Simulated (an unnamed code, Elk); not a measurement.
**Tc: Kohn–Sham core eigenvalues**

```yaml
crystal:
  lattice:
    - [2.73658, 0.00000, 0.00000]
    - [-1.36829, 2.36995, 0.00000]
    - [0.00000, 0.00000, 4.39490]
  atoms:
    - { symbol: Tc, position: [0.33333, 0.66667, 0.25000] }
    - { symbol: Tc, position: [0.66667, 0.33333, 0.75000] }
```

Atom numbers follow the list: Tc1, Tc2.

Structure from Materials Project entry mp-113 (possibly hypothetical), not relaxed further.

Theory: DFT, PBE, all-electron APW+lo, Dirac cores, scalar-relativistic bands in Elk 11.2.3 with local patches.

Sampling and basis: a Γ-centred 12×12×7 k mesh, Fermi–Dirac smearing of 0.0544 eV, R·Kmax = 8 on the mean sphere radius, lmax = 10, no spin polarisation; the unnamed code's LAPW agrees with Elk's plain run of this crystal in finding no gap (where the two part, Elk's levels and gaps are left out).

Levels are Kohn–Sham eigenvalues in eV below the Fermi level. Cores are solved by the Dirac equation on point nuclei, without Breit or QED terms; the bands are scalar-relativistic. These are initial-state values: measured binding energies are usually larger (except deep s levels of the heaviest atoms), while splittings and shifts carry over better.

Tc1 (sphere radius 2.35 bohr, 41.05 e inside): 1s 20851.8, 2s 2968.7, 2p1/2 2736.9, 2p3/2 2618.6, 3s 511.56, 3p1/2 422.51, 3p3/2 402.73, 3d3/2 245.24, 3d5/2 241.44

What are the spin–orbit splittings of the core shells of Tc1?

2p 118.3 eV, 3p 19.8 eV, 3d 3.8 eV.

Shifts from these values (positive: deeper below the Fermi level) under changes of the run:

```json
{"change": "volume scaled by 1.04", "Tc1 1s (eV)": "+0.08", "Tc1 3d5/2 (eV)": "+0.06"}
{"change": "volume scaled by 0.96", "Tc1 1s (eV)": "-0.09", "Tc1 3d5/2 (eV)": "-0.07"}
{"change": "volume scaled by 1.02", "Tc1 1s (eV)": "+0.04", "Tc1 3d5/2 (eV)": "+0.03"}
```

Wall time with 2 atoms in the input: unnamed code, 46 s, on one thread (processor not recorded). The unnamed code was a development build.
